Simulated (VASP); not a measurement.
# PbSe: deformation potentials

PbSe, Fm-3m (no. 225), 2 atoms in the cell. R2SCAN, deformation potentials by finite strains; PAW potentials Pb_d, Se (PBE set).

Variation: hydrostatic, xx deformation; Step (strain; for the hydrostatic kind the relative change of volume): 0.01; Strains: hydrostatic, xx.

## Input

INCAR.step1:
```
SYSTEM = PbSe
PREC     = Accurate       ! precision mode
ENCUT    = 320            ! plane-wave cutoff, eV
EDIFF    = 1E-8           ! SCF threshold, eV
LREAL    = .FALSE.        ! projectors in reciprocal space
LASPH    = .TRUE.         ! aspherical terms in the spheres
LWAVE    = .FALSE.        ! write WAVECAR
LCHARG   = .FALSE.        ! write CHGCAR
ALGO     = Normal         ! electronic algorithm
NELM     = 100            ! most SCF steps
ISMEAR   = 0              ! smearing method
SIGMA    = 0.01           ! smearing width, eV
EFERMI   = MIDGAP       
METAGGA  = R2SCAN         ! meta-GGA
IBRION   = 2              ! ionic algorithm
ISIF     = 3              ! what is computed and relaxed
NSW      = 60             ! ionic steps
EDIFFG   = -0.001         ! ionic threshold
```

INCAR.step2, as INCAR.step1 but for:
```
- IBRION = 2
- ISIF = 3
- NSW = 60
- EDIFFG = -0.001
+ ISYM = 0
+ NBANDS = 18
```

INCAR.step3, as INCAR.step2 but for:
```
- ISYM = 0
+ ICORELEVEL = 1
```

INCAR.step5, as INCAR.step3 but for:
```
- ICORELEVEL = 1
- NBANDS = 18
+ IBRION = 2
+ ISIF = 2
+ NSW = 40
+ EDIFFG = -0.001
```

KPOINTS.step1:
```
k-points
0
Gamma
  9 9 9
```

KPOINTS.step2:
```
k-points
0
Gamma
  10 10 10
```

KPOINTS.step3:
```
k-points
0
Gamma
  6 6 6
```

KPOINTS_OPT:
```
Gamma, valence top, conduction bottom
9
Reciprocal
 0.0000000000  0.0000000000  0.0000000000 1
 0.5000000000  0.0000000000  0.0000000000 1
 0.0000000000  0.5000000000  0.0000000000 1
 0.0000000000  0.0000000000  0.5000000000 1
 0.5000000000  0.5000000000  0.5000000000 1
 0.5000000000  0.0000000000  0.0000000000 1
 0.0000000000  0.5000000000  0.0000000000 1
 0.0000000000  0.0000000000  0.5000000000 1
 0.5000000000  0.5000000000  0.5000000000 1
```

POSCAR.step1:
```
PbSe
1.0
    0.0000000000      3.0606500000      3.0606500000
    3.0606500000      0.0000000000      3.0606500000
    3.0606500000      3.0606500000      0.0000000000
Pb Se
1 1
Direct
    0.0000000000      0.0000000000      0.0000000000
    0.5000000000      0.5000000000      0.5000000000
```

POSCAR.step2:
```
Pb Se
 1.0000000000000000
     0.0000000000000000    3.0816525661234109    3.0816525661234109
     3.0816525661234109    0.0000000000000000    3.0816525661234109
     3.0816525661234109    3.0816525661234109    0.0000000000000000
 Pb  Se
   1   1
Direct
  0.0000000000000000  0.0000000000000000 -0.0000000000000000
  0.5000000000000000  0.5000000000000000  0.5000000000000000
```

POSCAR.step3:
```
Pb Se
 1.0000000000000000
     0.0000000000000000    3.0713974921883280    3.0713974921883280
     3.0713974921883280    0.0000000000000000    3.0713974921883280
     3.0713974921883280    3.0713974921883280    0.0000000000000000
 Pb  Se
   1   1
Direct
  0.0000000000000000  0.0000000000000000 -0.0000000000000000
  0.5000000000000001  0.5000000000000001  0.4999999999999999
```

POSCAR.step4:
```
Pb Se
 1.0000000000000000
     0.0000000000000000    3.0919418806742653    3.0919418806742653
     3.0919418806742653    0.0000000000000000    3.0919418806742653
     3.0919418806742653    3.0919418806742653    0.0000000000000000
 Pb  Se
   1   1
Direct
  0.0000000000000000  0.0000000000000000 -0.0000000000000000
  0.5000000000000000  0.5000000000000000  0.5000000000000000
```

POSCAR.step5:
```
Pb Se
 1.0000000000000000
     0.0000000000000000    3.0816525661234109    3.0816525661234109
     3.0508360404621766    0.0000000000000000    3.0816525661234109
     3.0508360404621766    3.0816525661234109    0.0000000000000000
 Pb  Se
   1   1
Direct
  0.0000000000000000  0.0000000000000000  0.0000000000000000
  0.5000000000000000  0.5000000000000000  0.5000000000000000
```

POSCAR.step6:
```
Pb Se
   1.00000000000000
     0.0000000000000000    3.0816525661234109    3.0816525661234109
     3.0508360404621766    0.0000000000000000    3.0816525661234109
     3.0508360404621766    3.0816525661234109    0.0000000000000000
  Pb              Se
     1     1
Direct
     0.0000000000000000    0.0000000000000000    0.0000000000000000
     0.5000000000000000    0.5000000000000000    0.5000000000000000
```

POSCAR.step7:
```
Pb Se
 1.0000000000000000
     0.0000000000000000    3.0816525661234109    3.0816525661234109
     3.1124690917846451    0.0000000000000000    3.0816525661234109
     3.1124690917846451    3.0816525661234109    0.0000000000000000
 Pb  Se
   1   1
Direct
  0.0000000000000000  0.0000000000000000 -0.0000000000000000
  0.5000000000000000  0.4999999999999999  0.5000000000000000
```

POSCAR.step8:
```
Pb Se
   1.00000000000000
     0.0000000000000000    3.0816525661234109    3.0816525661234109
     3.1124690917846451    0.0000000000000000    3.0816525661234109
     3.1124690917846451    3.0816525661234109    0.0000000000000000
  Pb              Se
     1     1
Direct
     0.0000000000000000    0.0000000000000000    0.0000000000000000
     0.5000000000000000    0.5000000000000000    0.5000000000000000
```

Commands (each step's output is kept before the next begins):
```
cat potpaw_PBE.64/Pb_d/POTCAR potpaw_PBE.64/Se/POTCAR > POTCAR
cp INCAR.step1 INCAR
cp KPOINTS.step1 KPOINTS
cp POSCAR.step1 POSCAR
mpirun -np 2 vasp_std > vasp.out
cp CONTCAR POSCAR
cp INCAR.step2 INCAR
cp KPOINTS.step2 KPOINTS
cp POSCAR.step2 POSCAR
mpirun -np 2 vasp_std > vasp.out
cp INCAR.step3 INCAR
cp KPOINTS.step3 KPOINTS
cp POSCAR.step3 POSCAR
mpirun -np 2 vasp_std > vasp.out
cp POSCAR.step4 POSCAR
mpirun -np 2 vasp_std > vasp.out
cp INCAR.step5 INCAR
cp POSCAR.step5 POSCAR
mpirun -np 2 vasp_std > vasp.out
cp INCAR.step3 INCAR
cp POSCAR.step6 POSCAR
mpirun -np 2 vasp_std > vasp.out
cp INCAR.step5 INCAR
cp POSCAR.step7 POSCAR
mpirun -np 2 vasp_std > vasp.out
cp INCAR.step3 INCAR
cp POSCAR.step8 POSCAR
mpirun -np 2 vasp_std > vasp.out
```

## Result

- Gap deformation potential per relative change of volume (eV): 3.26
- The same for the direct gap at Gamma per relative change of volume (eV): -7.11
- Gap deformation potential per strain xx, mean over the states that are equal without strain (eV): 3.28

Shift of the valence top, mean over its states that are equal at rest, against the deepest core levels (eV):

| k point | per relative change of volume | per strain xx |
|---|---|---|
| 0.500 0.000 0.000 | -2.72 | -2.73 |
| 0.000 0.500 0.000 | -2.72 | -2.73 |
| 0.000 0.000 0.500 | -2.72 | -2.73 |
| 0.500 0.500 0.500 | -2.72 | -2.73 |

Shift of the conduction bottom, mean over its states that are equal at rest, against the deepest core levels (eV):

| k point | per relative change of volume | per strain xx |
|---|---|---|
| 0.500 0.000 0.000 | 0.54 | 0.55 |
| 0.000 0.500 0.000 | 0.54 | 0.55 |
| 0.000 0.000 0.500 | 0.54 | 0.55 |
| 0.500 0.500 0.500 | 0.54 | 0.55 |

Limits: Runs without spin-orbit coupling miss its shifts and splittings of the bands, which are large with heavy elements; shifts of single edges take the deepest core levels as the reference, which a strain moves a little too.

VASP 6.6.1 took 512 s on 2 cores (Intel Xeon 6975P-C (Granite Rapids)), a shared host.
